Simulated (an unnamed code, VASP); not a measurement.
HgSe in VASP and in the unnamed code

run.py

```python
from ase.calculators.vasp import Vasp
from ase.dft.bandgap import bandgap
from ase.io import read

atoms = read('HgSe.cif')
calc = Vasp(
    directory='calc',
    xc='pbesol',
    pp='PBE',
    setups='gw',
    prec='Accurate',
    encut=550,
    ediff=1e-06,
    ismear=0,
    sigma=0.05,
    lreal=False,
    lasph=True,
    nelm=60,
    algo='Normal',
    isif=2,
    lwave=False,
    lcharg=False,
    kpts=[8, 8, 8],
    gamma=True,
    nbands=20,
)
atoms.calc = calc

print('energy (eV):', atoms.get_potential_energy())
print('free energy (eV):', atoms.get_potential_energy(force_consistent=True))
print('forces (eV/A):')
print(atoms.get_forces())
print('stress (eV/A^3, Voigt):', atoms.get_stress())
print('Fermi level (eV):', calc.get_fermi_level())
gap, top, bottom = bandgap(calc)
print('band gap (eV):', gap, 'from (spin, k, band)', top, 'to', bottom)
```

HgSe.cif

```cif
data_HgSe
_cell_length_a 4.29779502
_cell_length_b 4.29779502
_cell_length_c 4.29779502
_cell_angle_alpha 60.00000000
_cell_angle_beta 60.00000000
_cell_angle_gamma 60.00000000
_space_group_name_H-M_alt 'P1'
_space_group_name_Hall 'P 1'
_space_group_IT_number 1
loop_
_space_group_symop_operation_xyz
'x,y,z'
loop_
_atom_site_label
_atom_site_type_symbol
_atom_site_symmetry_multiplicity
_atom_site_Wyckoff_symbol
_atom_site_fract_x
_atom_site_fract_y
_atom_site_fract_z
_atom_site_occupancy
Hg1 Hg 1 a 0.0000000000 0.0000000000 0.0000000000 1
Se1 Se 1 a 0.7500000000 0.7500000000 0.7500000000 1
```

Contents of input.yaml:

```yaml
crystal:
  lattice:
    - [0.0, 3.039, 3.039]
    - [3.039, 0.0, 3.039]
    - [3.039, 3.039, 0.0]
  atoms:
    - { symbol: Hg, position: [0.0, 0.0, 0.0] }
    - { symbol: Se, position: [0.75, 0.75, 0.75] }
hamiltonian:
  xc: pbesol
  pseudopotentials: { kind: paw }
kpoints:
  mp_grid: { grid: [8, 8, 8] }
scf:
  occupations: { method: gaussian, width: 0.05 }
output:
  forces: true
  stress: true
  eigenvalues: true
```

Alike in both runs: task single point; functional PBEsol; k mesh 8 × 8 × 8; occupations gaussian, width 0.05 eV; no spin polarisation.

|  | VASP | unnamed code |
| --- | --- | --- |
| version | VASP 6.6.1 | unnamed code |
| potentials or method | VASP PAW PBE potentials, release 64 (Hg_sv_GW, Se_GW) | unnamed-code PAW |
| plane-wave cutoff (eV) | 550 | 420 |
| valence electrons in the cell | 26 | 36 |

The unnamed code gave:

| Quantity | Value |
| --- | --- |
| gap on the k mesh at the Fermi level (eV) | none |
| pressure (GPa) | 1.5 |

Which values does VASP return?

gap on the k mesh at the Fermi level (eV): none; pressure (GPa): 1.4.

A gap of «none» marks a metal or a gap that the smearing closes. The two sets of potentials don't hold the same shells in valence.

Caveats: the PAW data sets were made with another functional, which shifts forces and pressure a little (VASP); the PAW data sets come from PBE, with cores solved anew for the run's functional, which leaves a small shift of forces and pressure (unnamed code). The runs have no spin-orbit coupling, so splittings on Hg are missing.

Time and hardware:

|  | VASP | unnamed code |
| --- | --- | --- |
| wall time | not given | 1.6 s |
| run on | 1 core | 2 threads |
| processor | Intel Xeon Platinum 8375C (Ice Lake) | Arm Neoverse V1 |
| launch command | `python run.py` | `dft run input.yaml --threads 2 --pin off --max-ram 5632MiB --backend cpu --events-out ev --progress --plain --runs-dir out` |

Each run was timed once on a host shared with other jobs, which can slow it. A time includes anything else that the run computed. The unnamed code was a development build. These times show the scale of the cost.
